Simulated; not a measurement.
Input and command of a plane-wave DFT calculation:

```yaml
crystal:
  lattice:
    - [0.0, 3.711855, 3.711855]
    - [3.711855, 0.0, 3.711855]
    - [3.711855, 3.711855, 0.0]
  atoms:
    - { symbol: Na, position: [0.25, 0.25, 0.25] }
    - { symbol: Na, position: [0.75, 0.75, 0.75] }
    - { symbol: Te, position: [0.0, 0.0, 0.0] }
basis:
  ecutwfc: 420
kpoints:
  mp_grid: { grid: [6, 6, 6] }
hamiltonian:
  xc: pbesol
scf:
  occupations: { method: gaussian, width: 0.05 }
output:
  forces: true
  stress: true
  eigenvalues: true
```

```bash
dft run input.yaml --threads 1 --pin off --max-ram 2560MiB --backend cpu --events-out ev --progress --plain --runs-dir out
```

Processor: Arm Neoverse V1, 1 thread, on a host shared with other jobs.

Question: Estimate time, memory and problem size.

Answer: About 2.2 s on 1 thread of Arm Neoverse V1, with other jobs on the host, peak memory 0.33 GiB. It solves 21 bands at 16 k points (the mesh reduced by symmetry) with about 1989 plane waves, in 6 SCF iterations.
